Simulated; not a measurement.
# Co3W: how the energy converges with the cutoff

Co3W, Pm-3m, a = 3.567 Å. The structure is a Materials Project entry; whether it is the stable form wasn't checked. The program: r2SCAN, PAW, cutoff varied, Γ-centred 12×12×12 mesh on 4 atoms, Gaussian smearing 0.10 eV; collinear spin, largest moment 0.5 μB. Single points at one geometry, the cutoff alone changed; ΔE is the energy at zero smearing over the run at 850 eV. The run at 150 eV ended in another magnetic state and is left out. The runs up to 460 eV lie under the cutoff recommended for these PAW datasets.

```tsv
cutoff (eV)	ΔE (meV/atom)
200	17621.05
250	3315.91
300	412.34
350	36.22
380	9.94
460	3.78
500	2.39
520	1.98
600	1.32
700	?
```

Q: Assume ΔE falls exponentially with the cutoff, fit y = ln ΔE against x, the cutoff in eV, to the other rows, and predict the missing value.

A: y = 9.777, 8.106, 6.022, 3.590, 2.297, 1.330, 0.871, 0.683, 0.278. Means x = 395.6, y = 3.6616; Σ(Δx)² = 143222, ΣΔxΔy = -3548; the slope is their ratio. y = 13.46 − 0.02477 x, a factor of ten per 93 eV. At 700 eV this gives ΔE = 0.02 meV/atom. The run gave 0.70, a ratio of 0.03. Between neighbouring rows the decay runs from a factor of ten per 47 eV to one per 454 eV, so one exponential is only a rough guide.

Run times: 12 of the runs behind this (r2SCAN single point; inputs of 4 atoms) took 23 to 69 s of wall time each (median 33 s), on one thread of Intel Xeon 6975P-C (Granite Rapids) or Intel Xeon Platinum 8488C (Sapphire Rapids). The hosts were shared with other jobs. The program was a development build.
